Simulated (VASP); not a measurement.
# FeO: Hubbard U by linear response

FeO, Fm-3m (no. 225), 16 atoms in the cell. PBE, linear-response Hubbard U; PAW potentials Fe, O (PBE set).

Shifted element: Fe; Shifted shell (l): 2; Cell repeated: 2 × 2 × 1; Shifts (eV): -0.15, 0.15.

## Input

INCAR.step1:
```
PREC = Accurate
ENCUT = 600
EDIFF = 1E-7
NELM = 200
ALGO = Normal
ISMEAR = 0
SIGMA = 0.05
LREAL = F
LASPH = T
LMAXMIX = 4
LORBIT = 11
LWAVE = T
LCHARG = T
GGA = PE
ISPIN = 2
MAGMOM = 4 4 4 4 -4 -4 -4 -4 0 0 0 0 0 0 0 0
AMIX = 0.2
BMIX = 1E-4
AMIX_MAG = 0.8
BMIX_MAG = 1E-4
```

INCAR.step2, as INCAR.step1 but for:
```
- LWAVE = T
- LCHARG = T
+ LWAVE = F
+ LCHARG = F
+ LDAU = T
+ LDAUTYPE = 3
+ LDAUL = 2 -1 -1
+ LDAUU = -0.15 0 0
+ LDAUJ = -0.15 0 0
+ LDAUPRINT = 1
+ ISTART = 1
+ ICHARG = 11
```

INCAR.step3, as INCAR.step2 but for:
```
- ICHARG = 11
+ ICHARG = 1
```

INCAR.step4, as INCAR.step3 but for:
```
- LDAUU = -0.15 0 0
- LDAUJ = -0.15 0 0
- ICHARG = 1
+ LDAUU = 0.15 0 0
+ LDAUJ = 0.15 0 0
+ ICHARG = 11
```

INCAR.step5, as INCAR.step4 but for:
```
- ICHARG = 11
+ ICHARG = 1
```

KPOINTS:
```
Automatic mesh
0
Gamma
  5 5 5
  0 0 0
```

POSCAR:
```
FeO
1.0
    0.0000000000      4.3108000000      4.3108000000
    4.3108000000      0.0000000000      4.3108000000
    2.1554000000      4.3108000000     -2.1554000000
Fe Fe O
1 7 8
Direct
    0.0000000000      0.0000000000      0.0000000000
    0.0000000000      0.5000000000      0.0000000000
    0.5000000000      0.0000000000      0.0000000000
    0.5000000000      0.5000000000      0.0000000000
    0.0000000000      0.2500000000      0.5000000000
    0.0000000000      0.7500000000      0.5000000000
    0.5000000000      0.2500000000      0.5000000000
    0.5000000000      0.7500000000      0.5000000000
    0.2500000000      0.3750000000      0.2500000000
    0.2500000000      0.8750000000      0.2500000000
    0.7500000000      0.3750000000      0.2500000000
    0.7500000000      0.8750000000      0.2500000000
    0.2500000000      0.1250000000      0.7500000000
    0.2500000000      0.6250000000      0.7500000000
    0.7500000000      0.1250000000      0.7500000000
    0.7500000000      0.6250000000      0.7500000000
```

Commands (each step's output is kept before the next begins):
```
cat potpaw_PBE.64/Fe/POTCAR potpaw_PBE.64/Fe/POTCAR potpaw_PBE.64/O/POTCAR > POTCAR
cp INCAR.step1 INCAR
mpirun -np 8 vasp_std > vasp.out
cp CHGCAR CHGCAR.0
cp WAVECAR WAVECAR.0
cp INCAR.step2 INCAR
mpirun -np 8 vasp_std > vasp.out
cp CHGCAR.0 CHGCAR
cp WAVECAR.0 WAVECAR
cp INCAR.step3 INCAR
mpirun -np 8 vasp_std > vasp.out
cp CHGCAR.0 CHGCAR
cp WAVECAR.0 WAVECAR
cp INCAR.step4 INCAR
mpirun -np 8 vasp_std > vasp.out
cp CHGCAR.0 CHGCAR
cp WAVECAR.0 WAVECAR
cp INCAR.step5 INCAR
mpirun -np 8 vasp_std > vasp.out
```

## Result

- U (eV): 5.4
- Bare response (electrons/eV): 1.900
- Relaxed response (electrons/eV): 0.170

Electrons in the shifted shell, density kept fixed:

| Shift (eV) | Electrons |
|---|---|
| -0.15 | 5.884 |
| 0.00 | 6.123 |
| 0.15 | 6.454 |

Electrons in the shifted shell, density relaxed:

| Shift (eV) | Electrons |
|---|---|
| -0.15 | 6.098 |
| 0.00 | 6.123 |
| 0.15 | 6.149 |

Limits: The response at fixed density isn't linear: 1.59 electrons/eV below zero shift and 2.21 above; images of the shifted atom lie 5.3 Å apart; the unshifted state has no gap; one step of the last printed digit moves U by about 0.1 eV.

VASP 6.6.1 took 775 s on 8 cores (Intel Xeon 6975P-C (Granite Rapids)), a shared host.
